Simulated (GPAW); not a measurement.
FeO (Wuestite):

```
CELL_PARAMETERS angstrom
0.00000 2.15540 2.15540
2.15540 0.00000 2.15540
2.15540 2.15540 0.00000
ATOMIC_POSITIONS crystal
Fe 0.00000 0.00000 0.00000
O 0.50000 0.50000 0.50000
```

| Property | Result |
| --- | --- |
| Program | GPAW 26.7.0 |
| Task | relaxation of cell and atoms |
| Functional | PBEsol |
| Potentials or basis | PAW data sets generated in the run's folder for this functional |
| Cutoff | 800 eV |
| Basis | pw |
| k mesh | 9 × 9 × 9 |
| Occupations | fermi-dirac, width 0.05 eV |
| Spin | collinear spin, ferromagnetic start |
| Starting moments | [3.0, 0.0] μB |

At the start: pressure -7.0 GPa; volume 10.01 Å³/atom.

Where does the relaxation end?

Over 3 steps the energy falls by 6.6 meV/atom and the volume is 9.65 Å³/atom (-3.6 %); space group Fm-3m (No. 225, to 0.05 Å); moment 4.00 μB per cell.

Step by step:
```csv
step,energy change (eV),largest force (eV/Å),pressure (GPa),volume (Å³)
1,0.0000,0.0000,-7.01,20.03
2,-0.0064,0.0000,-5.28,19.84
3,-0.0131,0.0000,0.25,19.30
```

Final structure:
```
CELL_PARAMETERS angstrom
0.00000 2.12895 2.12895
2.12895 0.00000 2.12895
2.12895 2.12895 0.00000
ATOMIC_POSITIONS crystal
Fe 0.00000 0.00000 0.00000
O 0.50000 0.50000 0.50000
```

Caveat: each step starts from the last one's moments, so a moment once lost doesn't come back; the real-space grid changes only in steps as the cell moves; a cell with one magnetic atom can't hold antiferromagnetic order, which such compounds often take.

Cost: the PBEsol cell relaxation behind this (2 atoms in its input) needed 64 s (wall time) on one thread of Arm Neoverse V1. The host was shared, so the time is rough.
